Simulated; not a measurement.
Density of states of KNbO3 (Amm2, a = 3.966 Å, b = 5.715 Å, c = 5.742 Å, α = 90.00°, β = 90.00°, γ = 90.00°), in states per eV and primitive cell, averaged over bins of 0.5 eV. Method: DFT r2SCAN, scalar-relativistic, plane waves, PAW.

Settings: cutoff 500 eV, Γ-centred mesh 8×8×8 on the computed 5-atom cell, Gaussian smearing of 0.02 eV; no spin polarisation.

The cell is relaxed at this level. The states (both spins) are summed by tetrahedra on a 12×12×12 mesh at the self-consistent density. Energies are bin centres; the table starts no lower than −8 eV and ends at 6 eV, or lower where the solved bands end.

The gap is 2.50 eV at this level, with the zero inside it.

| E − E_F (eV) | total | O 2p | Nb 4d | O 2s | Nb 5s |
| --- | --- | --- | --- | --- | --- |
| -6.30 | 2.26 | 1.41 | 0.73 | 0.02 | 0.06 |
| -5.80 | 1.92 | 1.30 | 0.46 | 0.03 | 0.08 |
| -5.30 | 2.84 | 1.94 | 0.71 | 0.03 | 0.06 |
| -4.80 | 3.56 | 2.48 | 0.87 | 0.03 | 0.04 |
| -4.30 | 4.57 | 3.32 | 1.05 | 0.03 | 0.02 |
| -3.80 | 4.08 | 3.19 | 0.70 | 0.02 | 0.01 |
| -3.30 | 2.54 | 2.17 | 0.25 | 0.02 | 0.01 |
| -2.80 | 3.74 | 3.38 | 0.16 | 0.03 | 0.01 |
| -2.30 | 6.54 | 6.18 | 0.14 | 0.03 | 0.00 |
| -1.80 | 2.89 | 2.82 | 0.02 | 0.00 | 0.00 |
| -1.30 | 1.06 | 1.05 | 0.00 | 0.00 | 0.00 |
| -0.80 | 0.00 | 0.00 | 0.00 | 0.00 | 0.00 |
| -0.30 | 0.00 | 0.00 | 0.00 | 0.00 | 0.00 |
| 0.20 | 0.00 | 0.00 | 0.00 | 0.00 | 0.00 |
| 0.70 | 0.00 | 0.00 | 0.00 | 0.00 | 0.00 |
| 1.20 | 0.02 | 0.00 | 0.02 | 0.00 | 0.00 |
| 1.70 | 0.86 | 0.12 | 0.72 | 0.01 | 0.00 |
| 2.20 | 1.40 | 0.26 | 1.10 | 0.01 | 0.00 |
| 2.70 | 1.77 | 0.40 | 1.28 | 0.02 | 0.00 |
| 3.20 | 2.79 | 0.74 | 1.90 | 0.02 | 0.00 |
| 3.70 | 3.37 | 0.97 | 2.15 | 0.02 | 0.00 |
| 4.20 | 1.63 | 0.49 | 0.94 | 0.00 | 0.00 |
| 4.70 | 0.15 | 0.05 | 0.08 | 0.00 | 0.00 |
| 5.20 | 0.62 | 0.06 | 0.42 | 0.10 | 0.00 |
| 5.70 | 1.07 | 0.13 | 0.69 | 0.17 | 0.01 |

The columns after the total are the main Löwdin projections on the occupied valence shells of the potentials; 3 others are left out. The rest of the total lies in those, in shells that are empty in the free atom, which aren't projected, and between the atoms.

Cost: 1 run of about 4.7 core-minutes, on Arm Neoverse V2 (shared hosts).